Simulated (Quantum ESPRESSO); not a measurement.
# Be2C (Fm-3m) in Quantum ESPRESSO: further runs

The runs below take Be2C through dielectric tensor, with LDA, PBE, PBEsol, WC.

Program: Quantum ESPRESSO 7.5. These are calculated values, not measurements. Logs are shortened: lines on timing, memory, paths and dates and some standing lists are left out, and cuts for length are marked.

## Step 1: The crystal as given

Symmetry: Fm-3m, No. 225, cubic system. The conventional cell has a = 4.330 Å, b = 4.330 Å, c = 4.330 Å, α = 90.00°, β = 90.00°, γ = 90.00°. Around C (site symmetry m-3m) lie 8 Be at 1.87 Å. Be (site symmetry -43m) has 4 C at 1.87 Å as nearest neighbours.

## Step 2: Dielectric tensor, LDA

The input, pw.in:

```
&CONTROL
  calculation = 'scf'
  prefix = 'pwscf'
  outdir = './tmp'
  pseudo_dir = './pseudo'
  tprnfor = .true.
  tstress = .true.
  disk_io = 'low'
/
&SYSTEM
  ibrav = 0
  A = 3.06177236
  nat = 3
  ntyp = 2
  ecutwfc = 88
  nbnd = 12
  occupations = 'smearing'
  smearing = 'fd'
  degauss = 0.00367493
/
&ELECTRONS
  conv_thr = 6d-10
  electron_maxstep = 120
  mixing_beta = 0.5
/
ATOMIC_SPECIES
C     12.0110 C.upf
Be     9.0122 Be.upf
CELL_PARAMETERS alat
   0.0000000000    0.7071067818    0.7071067818
   0.7071067818    0.0000000000    0.7071067818
   0.7071067818    0.7071067818    0.0000000000
ATOMIC_POSITIONS alat
C      0.0000000000    0.0000000000    0.0000000000
Be     1.0606601727    1.0606601727    1.0606601727
Be     0.3535533909    0.3535533909    0.3535533909
K_POINTS automatic
10 10 10 1 1 1
```

The input, scf2.in:

```
&CONTROL
  calculation = 'scf'
  prefix = 'pwscf'
  outdir = './tmp'
  pseudo_dir = './pseudo'
  tprnfor = .true.
  tstress = .true.
  disk_io = 'low'
/
&SYSTEM
  ibrav = 0
  A = 3.06177236
  nat = 3
  ntyp = 2
  ecutwfc = 88
  nbnd = 12
  occupations = 'fixed'
/
&ELECTRONS
  conv_thr = 1d-13
  electron_maxstep = 120
  mixing_beta = 0.5
  startingpot = 'file'
  startingwfc = 'file'
/
ATOMIC_SPECIES
C     12.0110 C.upf
Be     9.0122 Be.upf
CELL_PARAMETERS alat
   0.0000000000    0.7071067818    0.7071067818
   0.7071067818    0.0000000000    0.7071067818
   0.7071067818    0.7071067818    0.0000000000
ATOMIC_POSITIONS alat
C      0.0000000000    0.0000000000    0.0000000000
Be     1.0606601727    1.0606601727    1.0606601727
Be     0.3535533909    0.3535533909    0.3535533909
K_POINTS automatic
10 10 10 1 1 1
```

The input, ph.in:

```
dielectric of Be2C
&INPUTPH
  prefix = 'pwscf'
  outdir = './tmp'
  tr2_ph = 1d-18
  fildyn = 'dyn'
  niter_ph = 90
  alpha_mix(1) = 0.7
  epsil = .true.
  trans = .false.
  zeu = .true.
/
0.0000000000 0.0000000000 0.0000000000
```

Potentials or basis: PseudoDojo 0.4.1 SR LDA standard.

Run with:

```console
$ OMP_NUM_THREADS=1 pw.x -in pw.in > pw.out
$ OMP_NUM_THREADS=1 pw.x -in scf2.in > scf2.out
$ OMP_NUM_THREADS=1 ph.x -in ph.in > ph.out
```

pw.out:

```text
This program is part of the open-source Quantum ESPRESSO suite
     for quantum simulation of materials; please cite
         "P. Giannozzi et al., J. Phys.:Condens. Matter 21 395502 (2009);
         "P. Giannozzi et al., J. Phys.:Condens. Matter 29 465901 (2017);
         "P. Giannozzi et al., J. Chem. Phys. 152 154105 (2020);
     in publications or presentations arising from this work. More details at

     Message from routine setup:
     using ibrav=0 with symmetry is DISCOURAGED, use correct ibrav instead

     G-vector sticks info
     --------------------
     sticks:   dense  smooth     PW     G-vecs:    dense   smooth      PW
     Sum         817     817    253                15353    15353    2733

     Using Slab Decomposition

     bravais-lattice index     =            0
     lattice parameter (alat)  =       5.7859  a.u.
     unit-cell volume          =     136.9621 (a.u.)^3
     number of atoms/cell      =            3
     number of atomic types    =            2
     number of electrons       =        12.00
     number of Kohn-Sham states=           12
     kinetic-energy cutoff     =      88.0000  Ry
     charge density cutoff     =     352.0000  Ry
     scf convergence threshold =      6.0E-10
     mixing beta               =       0.5000
     number of iterations used =            8  plain     mixing
     Exchange-correlation= SLA  PW   NOGX NOGC
                           (   1   4   0   0   0   0   0)

     celldm(1)=   5.785911  celldm(2)=   0.000000  celldm(3)=   0.000000
     celldm(4)=   0.000000  celldm(5)=   0.000000  celldm(6)=   0.000000

     crystal axes: (cart. coord. in units of alat)
               a(1) = (   0.000000   0.707107   0.707107 )
               a(2) = (   0.707107   0.000000   0.707107 )
               a(3) = (   0.707107   0.707107   0.000000 )

     reciprocal axes: (cart. coord. in units 2 pi/alat)
               b(1) = ( -0.707107  0.707107  0.707107 )
               b(2) = (  0.707107 -0.707107  0.707107 )
               b(3) = (  0.707107  0.707107 -0.707107 )

     PseudoPot. # 1 for C  read from file:
     C.upf
     Pseudo is Norm-conserving + core correction, Zval =  4.0
     Generated using ONCVPSP code by D. R. Hamann
     Using radial grid of 1234 points,  4 beta functions with:
                l(1) =   0
                l(2) =   0
                l(3) =   1
                l(4) =   1

     PseudoPot. # 2 for Be read from file:
     Be.upf
     Pseudo is Norm-conserving, Zval =  4.0
     Generated using ONCVPSP code by D. R. Hamann
     Using radial grid of 1358 points,  4 beta functions with:
                l(1) =   0
                l(2) =   0
                l(3) =   1
                l(4) =   1

     atomic species   valence    mass     pseudopotential
     C                 4.00    12.01100     C ( 1.00)
     Be                4.00     9.01220     Be( 1.00)

     48 Sym. Ops., with inversion, found

   Cartesian axes

     site n.     atom                  positions (alat units)
         1        C      tau(   1) = (   0.0000000   0.0000000   0.0000000  )
         2        Be     tau(   2) = (   1.0606602   1.0606602   1.0606602  )
         3        Be     tau(   3) = (   0.3535534   0.3535534   0.3535534  )

     number of k points=   110  Fermi-Dirac smearing, width (Ry)=  0.0037

     Number of k-points >= 100: set verbosity='high' to print them.

     Dense  grid:    15353 G-vectors     FFT dimensions: (  36,  36,  36)

     Initial potential from superposition of free atoms

     starting charge      11.9996, renormalised to      12.0000
     Starting wfcs are    8 randomized atomic wfcs +    4 random wfcs

     Self-consistent Calculation

     iteration #  1     ecut=    88.00 Ry     beta= 0.50
     Davidson diagonalization with overlap
     ethr =  1.00E-02,  avg # of iterations =  5.9

     total energy              =     -67.38615986 Ry
     estimated scf accuracy    <       0.26347914 Ry

     iteration #  2     ecut=    88.00 Ry     beta= 0.50
     Davidson diagonalization with overlap
     ethr =  2.20E-03,  avg # of iterations =  1.6

     total energy              =     -67.44887274 Ry
     estimated scf accuracy    <       0.01870829 Ry

     iteration #  3     ecut=    88.00 Ry     beta= 0.50
     Davidson diagonalization with overlap
     ethr =  1.56E-04,  avg # of iterations =  2.3

     total energy              =     -67.45095471 Ry
     estimated scf accuracy    <       0.00217285 Ry

     iteration #  4     ecut=    88.00 Ry     beta= 0.50
     Davidson diagonalization with overlap
     ethr =  1.81E-05,  avg # of iterations =  2.7

     total energy              =     -67.45103572 Ry
     estimated scf accuracy    <       0.00006166 Ry

     iteration #  5     ecut=    88.00 Ry     beta= 0.50
     Davidson diagonalization with overlap
     ethr =  5.14E-07,  avg # of iterations =  3.5

     total energy              =     -67.45104581 Ry
     estimated scf accuracy    <       0.00000176 Ry

     iteration #  6     ecut=    88.00 Ry     beta= 0.50
     Davidson diagonalization with overlap
     ethr =  1.47E-08,  avg # of iterations =  2.0

     total energy              =     -67.45104611 Ry
     estimated scf accuracy    <       0.00000006 Ry

     iteration #  7     ecut=    88.00 Ry     beta= 0.50
     Davidson diagonalization with overlap
     ethr =  4.88E-10,  avg # of iterations =  2.1

     total energy              =     -67.45104611 Ry
     estimated scf accuracy    <       0.00000001 Ry

     iteration #  8     ecut=    88.00 Ry     beta= 0.50
     Davidson diagonalization with overlap
     ethr =  1.14E-10,  avg # of iterations =  1.3

     End of self-consistent calculation

     Number of k-points >= 100: set verbosity='high' to print the bands.

     the Fermi energy is    10.5221 ev

!    total energy              =     -67.45104612 Ry
     estimated scf accuracy    <          8.6E-11 Ry
     smearing contrib. (-TS)   =      -0.00000000 Ry
     internal energy E=F+TS    =     -67.45104612 Ry

     The total energy is F=E-TS. E is the sum of the following terms:
     one-electron contribution =     -25.83089146 Ry
     hartree contribution      =       9.57370229 Ry
     xc contribution           =     -13.76419541 Ry
     ewald contribution        =     -37.42966153 Ry

     convergence has been achieved in   8 iterations

     Forces acting on atoms (cartesian axes, Ry/au):

     atom    1 type  1   force =    -0.00000000    0.00000000    0.00000000
     atom    2 type  2   force =     0.00000000   -0.00000000   -0.00000000
     atom    3 type  2   force =     0.00000000    0.00000000   -0.00000000

     Total force =     0.000000     Total SCF correction =     0.000000

     Computing stress (Cartesian axis) and pressure

          total   stress  (Ry/bohr**3)                   (kbar)     P=      -84.01
  -0.00057108  -0.00000000  -0.00000000          -84.01       -0.00       -0.00
  -0.00000000  -0.00057108  -0.00000000           -0.00      -84.01       -0.00
  -0.00000000  -0.00000000  -0.00057108           -0.00       -0.00      -84.01

=------------------------------------------------------------------------------=
   JOB DONE.
=------------------------------------------------------------------------------=
```

Wall time 2.1 min (1 thread of Intel Xeon 6975P-C (Granite Rapids), shared host); peak memory 0.07 GiB.

Results:

- Free energy: -917.7182 eV
- Pressure: -8.4 GPa
- Electronic dielectric tensor (diagonal): 6.93
- Born charges (mean of the diagonal): C -3.09; Be +1.54 e

Levels at points of the mesh, in eV from the valence-band top:
```csv
k point,band 3,band 4,band 5,band 6,band 7,band 8,band 9,band 10,band 11
"(0.05, 0.05, 0.05)",-14.73,-0.31,0.00,0.00,4.26,4.26,4.42,7.03,12.78
```

Electronic dielectric tensor:
```
6.93 0.00 0.00
0.00 6.93 0.00
0.00 0.00 6.93
```

Born effective charge tensors (e):
atom 1, C
```
-3.09  0.00  0.00
 0.00 -3.09  0.00
 0.00  0.00 -3.09
```
atom 2, Be
```
1.54 0.00 0.00
0.00 1.54 0.00
0.00 0.00 1.54
```
atom 3, Be
```
1.54 0.00 0.00
0.00 1.54 0.00
0.00 0.00 1.54
```

Caveat: the cell is more than 3 GPa from zero pressure, which shifts response properties.

## Step 3: Dielectric tensor, PBE

pw.in is that of step 2.

scf2.in is that of step 2.

ph.in is that of step 2.

Potentials or basis: PseudoDojo 0.4.1 SR PBE standard.

Run with:

```console
$ OMP_NUM_THREADS=1 pw.x -in pw.in > pw.out
$ OMP_NUM_THREADS=1 pw.x -in scf2.in > scf2.out
$ OMP_NUM_THREADS=1 ph.x -in ph.in > ph.out
```

pw.out:

```text
This program is part of the open-source Quantum ESPRESSO suite
     for quantum simulation of materials; please cite
[... 9 lines left out ...]
     --------------------
     sticks:   dense  smooth     PW     G-vecs:    dense   smooth      PW
     Sum         817     817    253                15353    15353    2733

     Using Slab Decomposition

     bravais-lattice index     =            0
     lattice parameter (alat)  =       5.7859  a.u.
     unit-cell volume          =     136.9621 (a.u.)^3
     number of atoms/cell      =            3
     number of atomic types    =            2
     number of electrons       =        12.00
     number of Kohn-Sham states=           12
     kinetic-energy cutoff     =      88.0000  Ry
     charge density cutoff     =     352.0000  Ry
     scf convergence threshold =      6.0E-10
     mixing beta               =       0.5000
     number of iterations used =            8  plain     mixing
     Exchange-correlation= PBE
                           (   1   4   3   4   0   0   0)

     celldm(1)=   5.785911  celldm(2)=   0.000000  celldm(3)=   0.000000
     celldm(4)=   0.000000  celldm(5)=   0.000000  celldm(6)=   0.000000

     crystal axes: (cart. coord. in units of alat)
               a(1) = (   0.000000   0.707107   0.707107 )
               a(2) = (   0.707107   0.000000   0.707107 )
               a(3) = (   0.707107   0.707107   0.000000 )

     reciprocal axes: (cart. coord. in units 2 pi/alat)
               b(1) = ( -0.707107  0.707107  0.707107 )
               b(2) = (  0.707107 -0.707107  0.707107 )
               b(3) = (  0.707107  0.707107 -0.707107 )

     PseudoPot. # 1 for C  read from file:
     C.upf
     Pseudo is Norm-conserving + core correction, Zval =  4.0
     Generated using ONCVPSP code by D. R. Hamann
     Using radial grid of 1248 points,  4 beta functions with:
                l(1) =   0
                l(2) =   0
                l(3) =   1
                l(4) =   1

     PseudoPot. # 2 for Be read from file:
     Be.upf
     Pseudo is Norm-conserving, Zval =  4.0
     Generated using ONCVPSP code by D. R. Hamann
     Using radial grid of 1358 points,  4 beta functions with:
                l(1) =   0
                l(2) =   0
                l(3) =   1
                l(4) =   1

     atomic species   valence    mass     pseudopotential
     C                 4.00    12.01100     C ( 1.00)
     Be                4.00     9.01220     Be( 1.00)

     48 Sym. Ops., with inversion, found

   Cartesian axes

     site n.     atom                  positions (alat units)
         1        C      tau(   1) = (   0.0000000   0.0000000   0.0000000  )
         2        Be     tau(   2) = (   1.0606602   1.0606602   1.0606602  )
         3        Be     tau(   3) = (   0.3535534   0.3535534   0.3535534  )

     number of k points=   110  Fermi-Dirac smearing, width (Ry)=  0.0037

     Number of k-points >= 100: set verbosity='high' to print them.

     Dense  grid:    15353 G-vectors     FFT dimensions: (  36,  36,  36)

     Initial potential from superposition of free atoms

     starting charge      11.9996, renormalised to      12.0000
     Starting wfcs are    8 randomized atomic wfcs +    4 random wfcs

     Self-consistent Calculation

     iteration #  1     ecut=    88.00 Ry     beta= 0.50
     Davidson diagonalization with overlap
     ethr =  1.00E-02,  avg # of iterations =  5.9

     total energy              =     -67.85789470 Ry
     estimated scf accuracy    <       0.25428594 Ry

     iteration #  2     ecut=    88.00 Ry     beta= 0.50
     Davidson diagonalization with overlap
     ethr =  2.12E-03,  avg # of iterations =  1.6

     total energy              =     -67.91701834 Ry
     estimated scf accuracy    <       0.01545895 Ry

     iteration #  3     ecut=    88.00 Ry     beta= 0.50
     Davidson diagonalization with overlap
     ethr =  1.29E-04,  avg # of iterations =  2.4

     total energy              =     -67.91900570 Ry
     estimated scf accuracy    <       0.00211713 Ry

     iteration #  4     ecut=    88.00 Ry     beta= 0.50
     Davidson diagonalization with overlap
     ethr =  1.76E-05,  avg # of iterations =  2.3

     total energy              =     -67.91905318 Ry
     estimated scf accuracy    <       0.00006303 Ry

     iteration #  5     ecut=    88.00 Ry     beta= 0.50
     Davidson diagonalization with overlap
     ethr =  5.25E-07,  avg # of iterations =  3.3

     total energy              =     -67.91906341 Ry
     estimated scf accuracy    <       0.00000160 Ry

     iteration #  6     ecut=    88.00 Ry     beta= 0.50
     Davidson diagonalization with overlap
     ethr =  1.33E-08,  avg # of iterations =  2.0

     total energy              =     -67.91906386 Ry
     estimated scf accuracy    <       0.00000004 Ry

     iteration #  7     ecut=    88.00 Ry     beta= 0.50
     Davidson diagonalization with overlap
     ethr =  2.95E-10,  avg # of iterations =  2.1

     total energy              =     -67.91906386 Ry
     estimated scf accuracy    <          8.3E-09 Ry

     iteration #  8     ecut=    88.00 Ry     beta= 0.50
     Davidson diagonalization with overlap
     ethr =  6.91E-11,  avg # of iterations =  1.1

     End of self-consistent calculation

     Number of k-points >= 100: set verbosity='high' to print the bands.

     the Fermi energy is    10.7403 ev

!    total energy              =     -67.91906386 Ry
     estimated scf accuracy    <          1.8E-10 Ry
     smearing contrib. (-TS)   =      -0.00000000 Ry
     internal energy E=F+TS    =     -67.91906386 Ry

     The total energy is F=E-TS. E is the sum of the following terms:
     one-electron contribution =     -25.89987441 Ry
     hartree contribution      =       9.63698295 Ry
     xc contribution           =     -14.22651088 Ry
     ewald contribution        =     -37.42966153 Ry

     convergence has been achieved in   8 iterations

     Forces acting on atoms (cartesian axes, Ry/au):

     atom    1 type  1   force =    -0.00000000    0.00000000    0.00000000
     atom    2 type  2   force =    -0.00000000    0.00000000   -0.00000000
     atom    3 type  2   force =     0.00000000   -0.00000000    0.00000000

     Total force =     0.000000     Total SCF correction =     0.000000

     Computing stress (Cartesian axis) and pressure

          total   stress  (Ry/bohr**3)                   (kbar)     P=        6.13
   0.00004169   0.00000000   0.00000000            6.13        0.00        0.00
   0.00000000   0.00004169   0.00000000            0.00        6.13        0.00
   0.00000000   0.00000000   0.00004169            0.00        0.00        6.13

=------------------------------------------------------------------------------=
   JOB DONE.
=------------------------------------------------------------------------------=
```

Run time: 2 min. Hardware: 1 thread of Intel Xeon 6975P-C (Granite Rapids), shared host; peak memory 0.08 GiB.

What came out:

| Item | Value |
| --- | --- |
| Free energy | -924.0859 eV |
| Pressure | 0.6 GPa |
| Electronic dielectric tensor (diagonal) | 6.95 |
| Born charges (mean of the diagonal) | C -3.08; Be +1.54 e |

Levels at points of the mesh, in eV from the valence-band top:
| k point | band 4 | band 5 | band 6 | band 7 | band 8 | band 9 |
| --- | --- | --- | --- | --- | --- | --- |
| (0.05, 0.05, 0.05) | -0.31 | 0.00 | 0.00 | 4.38 | 4.38 | 4.53 |

Electronic dielectric tensor:
```
6.95 0.00 0.00
0.00 6.95 0.00
0.00 0.00 6.95
```

Born effective charge tensors (e):
atom 1, C
```
-3.08  0.00  0.00
 0.00 -3.08  0.00
 0.00  0.00 -3.08
```
atom 2, Be
```
1.54 0.00 0.00
0.00 1.54 0.00
0.00 0.00 1.54
```
atom 3, Be
```
1.54 0.00 0.00
0.00 1.54 0.00
0.00 0.00 1.54
```

(Part 1 of 2 ends here.)
